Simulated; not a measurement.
# SrPd: computed properties

The calculation used DFT PBE, scalar-relativistic, plane waves, PAW.

Cutoff 420 eV; k points 10×10×10 on the computed 4-atom cell (Γ-centred); Gaussian smearing, width 0.10 eV; no spin polarisation.

The structure is relaxed at this level of theory with its symmetry kept. Whether it is the stable form of this composition wasn't checked.

```cif
data_structure
_symmetry_space_group_name_H-M 'P 1'
_symmetry_Int_Tables_number 1
_cell_length_a 6.0879
_cell_length_b 6.0879
_cell_length_c 4.5513
_cell_angle_alpha 90.000
_cell_angle_beta 90.000
_cell_angle_gamma 138.846
_cell_volume 111.01
loop_
_atom_site_label
_atom_site_type_symbol
_atom_site_fract_x
_atom_site_fract_y
_atom_site_fract_z
_atom_site_occupancy
Sr1 Sr 0.86096 0.13904 0.75000 1
Sr2 Sr 0.13904 0.86096 0.25000 1
Pd1 Pd 0.57136 0.42864 0.75000 1
Pd2 Pd 0.42864 0.57136 0.25000 1
```

| Quantity | Value |
| --- | --- |
| Space group | Cmcm (No. 63) |
| Volume per atom | 27.75 Å³ |
| Formation energy from the elements' standard states (uncorrected) | -0.599 eV/atom |
| Kohn–Sham band gap | none (metal) |
| Density of states at the Fermi level | 0.87 states/eV per cell |
| Bulk modulus | 39 GPa |
| Its pressure derivative | 4.7 |
| Bader charges (e) | Sr (2 in the cell) 1.23, Pd (2 in the cell) -1.23 |

Cost: 9 runs of about 19 core-minutes in all, on AMD EPYC 7R13 Processor (Zen 3) (shared hosts).